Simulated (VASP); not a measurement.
Here is a VASP 6.6.1 calculation.

Contents of INCAR:

```
PREC = Accurate ; ENCUT = 520
EDIFF = 1E-6 ; ISMEAR = 0
SIGMA = 0.1 ; LREAL = F
LASPH = T ; NELM = 100
ALGO = Fast ; ISIF = 2
LWAVE = F ; LCHARG = F
GGA = PS ; NBANDS = 41
```

KPOINTS

```
regular mesh
0
Gamma
  15 15 4
```

POSCAR

```
Ti2AlC
1.0
    3.0375642010      0.0000000000      0.0000000000
   -1.5187821005      2.6306077637      0.0000000000
    0.0000000000      0.0000000000     13.6339512725
Ti Al C
4 2 2
Direct
    0.3333333333      0.6666666667      0.0833684599
    0.6666666667      0.3333333333      0.5833684599
    0.6666666667      0.3333333333      0.9166315401
    0.3333333333      0.6666666667      0.4166315401
    0.3333333333      0.6666666667      0.7500000000
    0.6666666667      0.3333333333      0.2500000000
    0.0000000000      0.0000000000      0.0000000000
    0.0000000000      0.0000000000      0.5000000000
```

Potentials or basis: VASP PAW PBE potentials, release 64 (Ti_sv, Al, C).

Command:

```console
$ cat potpaw_PBE.64/Ti_sv/POTCAR potpaw_PBE.64/Al/POTCAR potpaw_PBE.64/C/POTCAR > POTCAR
$ mpirun -np 1 vasp_std > vasp.out
```

Task: What does it give for the largest force?

Result: 0.020 eV/Å.

Task: Predict the band gap on the k mesh.

Result: None (metal or under the smearing width).

Task: Predict the pressure.

Result: 0.1 GPa.

Forces on the atoms (eV/Å):
```
Ti   0.000  0.000  0.020
Ti   0.000  0.000  0.020
Ti   0.000  0.000 -0.020
Ti   0.000  0.000 -0.020
Al   0.000  0.000  0.000
Al   0.000  0.000  0.000
C    0.000  0.000  0.000
C    0.000  0.000  0.000
```

Caveat: the PAW data sets were made with another functional, which shifts forces and pressure a little.

Timing: the PBEsol single point behind this (8 atoms in its input) needed 16 min of wall time on one MPI rank of Intel Xeon Platinum 8488C (Sapphire Rapids). The host was shared, so the time is rough.
